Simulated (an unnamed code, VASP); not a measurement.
**GaAs in VASP and in the unnamed code**

The input INCAR:

```
  PREC = Accurate
  ENCUT = 520
  EDIFF = 1E-6
  ISMEAR = 0
  SIGMA = 0.028999999999999998
  LREAL = F
  LASPH = T
  NELM = 100
  ALGO = Normal
  ISIF = 2
  LWAVE = F
  LCHARG = F
  GGA = PE
  NBANDS = 26
```

Contents of KPOINTS:

```
regular mesh
0
Gamma
  8 8 4
```

The input POSCAR:

```
GaAs
1.0
    3.9935904432      0.0000000000      0.0000000000
   -1.9967952216      3.4585507761      0.0000000000
    0.0000000000      0.0000000000      6.5861091900
As Ga
2 2
Direct
    0.6666666667      0.3333333333      0.8740159000
    0.3333333333      0.6666666667      0.3740159000
    0.6666666667      0.3333333333      0.4999841000
    0.3333333333      0.6666666667      0.9999841000
```

Contents of input.yaml:

```yaml
crystal:
  lattice:
    - [3.9935904432, 0.0, 0.0]
    - [-1.9967952216, 3.4585507761, 0.0]
    - [0.0, 0.0, 6.58610919]
  atoms:
    - { symbol: As, position: [0.6666666667, 0.3333333333, 0.8740159] }
    - { symbol: As, position: [0.3333333333, 0.6666666667, 0.3740159] }
    - { symbol: Ga, position: [0.6666666667, 0.3333333333, 0.4999841] }
    - { symbol: Ga, position: [0.3333333333, 0.6666666667, 0.9999841] }
hamiltonian:
  xc: pbe
  pseudopotentials: { kind: paw }
kpoints:
  mp_grid: { grid: [8, 8, 4] }
scf:
  occupations: { method: gaussian, width: 0.029 }
output:
  forces: true
  stress: true
  eigenvalues: true
```

Measurements of this composition are mostly on another form, of space group No. 216.

Alike in both runs: task single point; functional PBE; k mesh 8 × 8 × 4; occupations gaussian, width 0.029 eV; no spin polarisation.

|  | VASP | unnamed code |
| --- | --- | --- |
| version | VASP 6.6.1 | unnamed code |
| potentials or method | VASP PAW PBE potentials, release 64 (As, Ga_d) | unnamed-code PAW |
| plane-wave cutoff (eV) | 520 | 420 |
| valence electrons in the cell | 36 | 56 |

VASP gave:

```
gap on the k mesh at the Fermi level (eV)       : 0.47
least direct gap on the mesh (eV)               : 0.47
pressure (GPa)                                  : 2.9
largest component of the traceless stress (GPa) : 0.07
rms of the force components (eV/Å)              : 0.009
```

Q: Estimate the unnamed code's values.

A: gap on the k mesh at the Fermi level (eV): 0.47; least direct gap on the mesh (eV): 0.47; pressure (GPa): 2.7; largest component of the traceless stress (GPa): 0.08; rms of the force components (eV/Å): 0.008.

Atom by atom the forces differ by 0.000 eV/Å (rms over components). The two sets of potentials don't hold the same shells in valence.

A k mesh can miss the band edges.

How long it took:

- unnamed code: 7 s of wall time on 2 threads of an Intel Xeon at 2.5 GHz (Skylake/Cascade Lake), started by `dft run input.yaml --threads 2 --pin off --max-ram 5632MiB --backend cpu --events-out ev --progress --plain --runs-dir out`.

Each run was timed once on a host shared with other jobs, which can slow it. A run may also have computed things that aren't shown. The unnamed code was a development build.
